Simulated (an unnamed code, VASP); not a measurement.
GeS in VASP and in the unnamed code

```
Ge S
1.0
     1.97205   -5.63744    0.00000
     1.97205    5.63744    0.00000
     0.00000    0.00000    3.93749
Ge S
2 2
Direct
  0.13830 0.86170 0.25000
  0.86170 0.13830 0.75000
  0.35090 0.64910 0.25000
  0.64910 0.35090 0.75000
```

Change from the starting cell: volume scaled by 1.06.

Alike in both runs: task single point; functional PBE; k mesh 7 × 7 × 7; occupations fermi-dirac, width 0.05 eV; no spin polarisation.

|  | VASP | unnamed code |
| --- | --- | --- |
| version | VASP 6.6.1 | unnamed code |
| potentials or method | VASP PAW PBE potentials, release 64 (Ge_d, S) | unnamed-code PAW |
| plane-wave cutoff (eV) | 520 | 420 |
| valence electrons in the cell | 40 | 40 |

VASP gave:

- gap on the k mesh at the Fermi level (eV): 0.98
- least direct gap on the mesh (eV): 1.48
- pressure (GPa): -1.9
- largest component of the traceless stress (GPa): 0.41
- rms of the force components (eV/Å): 0.096

Question: What did the unnamed code give for the same quantities?

Answer: gap on the k mesh at the Fermi level (eV): 0.99; least direct gap on the mesh (eV): 1.48; pressure (GPa): -1.9; largest component of the traceless stress (GPa): 0.46; rms of the force components (eV/Å): 0.092.

Atom by atom the forces differ by 0.004 eV/Å (rms over components). The functional is the same, so the differences come from potentials, cutoffs and numerics.

Caveats: an odd mesh through Γ misses points on the zone boundary, where band edges often lie (VASP); odd divisions of the mesh miss points on the zone boundary, where band edges often lie, so the gap on the mesh can be too wide (unnamed code).

Time and hardware:

|  | VASP | unnamed code |
| --- | --- | --- |
| wall time | not given | 2.8 s |
| run on | 1 core | 2 threads |
| processor | AMD EPYC 7R43 (Zen 3) | Arm Neoverse V2 |
| launch command | `mpirun -np 1 vasp_std > vasp.out` | `dft run input.yaml --threads 2 --pin off --max-ram 5120MiB --backend cpu --events-out ev --progress --plain --runs-dir out` |

Each run was timed once on a shared host, so it is rough. A time includes anything else that the run computed. The unnamed code was a development build. These times show the scale of the cost.
